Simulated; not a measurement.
AlGa3N4 (P-43m) under several functionals

Plane-wave DFT with scalar-relativistic PAW potentials. The same structure was relaxed (cell and atoms, symmetry kept) in separate runs at each level. Whether it is the stable form of this composition wasn't checked. No spin polarisation.

| level | cutoff (eV) | k mesh | V (Å³/atom) | a (Å) | gap (eV) |
| --- | --- | --- | --- | --- | --- |
| LDA | 420 | 6×6×6 | 10.845 | 4.427 | 2.56 |
| r2SCAN | 500 | 6×6×6 | 11.129 | 4.465 | 2.82 |
| PBEsol | 420 | 6×6×6 | 11.147 | 4.468 | 2.29 |

Question: Where does PBE (420 eV, k mesh 6×6×6) fall?

Answer: V (Å³/atom) 11.478, a (Å) 4.511, gap (eV) 2.15. Its volume is the largest of the set. The usual order of volumes, LDA < PBEsol < PBE, holds here (10.845, 11.147, 11.478 Å³/atom). As a rule LDA overbinds; PBEsol, built on the gradient expansion of slowly varying densities, lies between LDA and PBE; PBE's stronger gradient term for exchange weakens bonds. r2SCAN lies 3.0 % under PBE in volume. Each gap belongs to its own cell, so it mixes the functional's effect with that of the volume; gaps are the least found on the k mesh or on a band path.

Timing: 4 timed runs behind this (inputs of 8 atoms) took 13 to 68 s of wall time each, on 2 to 4 threads of various Arm Neoverse and Intel Xeon processors. Of these: PBEsol cell relaxation, 13 s on 2 threads; r2SCAN cell relaxation, 68 s on 2 threads. Each time covers all that its run computed. The hosts were shared with other jobs. The program was a development build.
